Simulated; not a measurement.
## From three elastic constants to directional properties of GaIr

These are results of DFT PBEsol, scalar-relativistic, plane waves, PAW, not measurements. Cutoff 420 eV, 14×14×14 k-points (Γ-centred), Fermi-Dirac smearing of 0.15 eV. No spin polarisation.

The cell, relaxed at this level:
```yaml
crystal:
  lattice:
    - [3.02043, 0.00000, 0.00000]
    - [0.00000, 3.02043, 0.00000]
    - [0.00000, 0.00000, 3.02043]
  atoms:
    - { symbol: Ga, position: [0.00000, 0.00000, 0.00000] }
    - { symbol: Ir, position: [0.50000, 0.50000, 0.50000] }
```

In a metal, frequencies and elastic constants depend on the k mesh and the smearing, soft modes and shear constants most. Spin–orbit coupling is left out, which can shift energies with elements as heavy as these.

With ions relaxed, on the cubic axes: C11 = 280.8, C12 = 223.5, C44 = 74.9 GPa. The density is 15.785 g/cm³.

Q: Is the crystal stable against strain, and how anisotropic is it?

A: Born's conditions hold: C11 + 2C12 = 727.9, C11 − C12 = 57.3 and C44 = 74.9 GPa are all positive. B = (C11 + 2C12)/3 = 242.6 GPa. The two shear moduli are C44 and C′ = (C11 − C12)/2 = 28.7 GPa, so Zener's ratio is A = C44/C′ = 2.61: the tetragonal shear C′ is the soft one, as in many fcc and bcc metals and zincblende crystals. The Cauchy pressure C12 − C44 is 148.6 GPa; it would vanish for pair forces between atoms on inversion centres at zero pressure, and a positive value is usual with metallic or many-body binding.

Q: Give the sound speeds along the three symmetry directions.

A: The Christoffel equation gives ρv² for each branch:
```tsv
direction	branch	ρv²	GPa	v (m/s)
[100]	L	C11	280.8	4218
[100]	T (×2)	C44	74.9	2178
[110]	L	(C11 + C12 + 2C44)/2	327.0	4552
[110]	T, u ∥ [001]	C44	74.9	2178
[110]	T, u ∥ [1-10]	(C11 − C12)/2	28.7	1348
[111]	L	(C11 + 2C12 + 4C44)/3	342.4	4658
[111]	T (×2)	(C11 − C12 + C44)/3	44.1	1671
```

Q: How does Young's modulus depend on direction?

A: Inverting gives S11 = 12.087, S12 = -5.356, S44 = 13.356 TPa⁻¹. Along a unit vector (l, m, n), 1/E = S11 − 2(S11 − S12 − S44/2)(l²m² + m²n² + n²l²), where the last bracket is 0, 1/4 and 1/3 for [100], [110] and [111]: E = 83, 149 and 204 GPa. With A > 1 the body diagonal is stiffest. For a film on (001), the biaxial modulus is C11 + C12 − 2C12²/C11 = 149 GPa and the normal strain is −2C12/C11 = -1.59 times the in-plane one.

Wall times: PBEsol phonon run, 39 s; PBEsol elastic-constant run (2 atoms), 82 s. They ran on one thread of Arm Neoverse V2. Launch command: `dft run input.yaml --threads 1 --pin off --max-ram 3072MiB --backend cpu --events-out ev --progress --plain --runs-dir out`. This isn't a like-for-like benchmark. The hosts were shared, so the times are rough. The program was a development build.
